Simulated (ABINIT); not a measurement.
Wanted: the native input for an ABINIT 10.8.3 (patched build) run.

* Task: equation of state
* Functional: BLYP
* Potentials or basis: PseudoDojo NC SR PBE v0.4.1 standard
* Cutoff: 544 eV
* k mesh: 11 × 11 × 11
* Occupations: fermi-dirac, width 0.05 eV
* Spin: no spin polarisation

Crystal: Al.

```
CELL_PARAMETERS angstrom
0.00000 2.02481 2.02481
2.02481 0.00000 2.02481
2.02481 2.02481 0.00000
ATOMIC_POSITIONS crystal
Al 0.00000 0.00000 0.00000
```

The input as run:

run.abi

```
# Datasets: one volume each
ndtset 7
getwfk -1
scalecart1 3*0.9795861087
scalecart2 3*0.9864848297
scalecart3 3*0.9932883884
scalecart4 3*1.0000000000
scalecart5 3*1.0066227096
scalecart6 3*1.0131594038
scalecart7 3*1.0196128224

# Pseudopotentials
pp_dirpath "./"
pseudos "Al.upf"

# Structure
acell 3*1.0
rprim
     0.0000000000     3.8263269058     3.8263269058
     3.8263269058     0.0000000000     3.8263269058
     3.8263269058     3.8263269058     0.0000000000
ntypat 1
znucl 13
natom 1
typat 1
xred
     0.0000000000     0.0000000000     0.0000000000

# Plane-wave basis
ecut 20.0

# k points
kptopt 1
ngkpt 11 11 11
nshiftk 1
shiftk 0.0 0.0 0.0

# Exchange and correlation
ixc -106131

# Bands and occupations
nband 6
occopt 3
tsmear 0.05 eV

# SCF cycle
nstep 100
tolvrs 1.0e-10

# Output
iomode 3
prtwf 1
prtden 0
prteig 0
prtebands 0
```

Potentials or basis: PseudoDojo NC SR PBE v0.4.1 standard.

Launch:

```console
$ abinit run.abi > log 2>&1
```

Results of the run:

```json
{
  "Equilibrium volume": "17.69 Å³/atom (rough: see the caveat)",
  "Bulk modulus": "58 GPa (rough)"
}
```

Caveat: pressures at fixed basis lie under the slope of the energies; the minimum lies near or beyond the end of the volumes run; the potentials were made for another functional, which shifts forces and pressure.

Wall time 35 s on 1 thread of Arm Neoverse N1, on a shared host, peak memory 0.11 GiB.
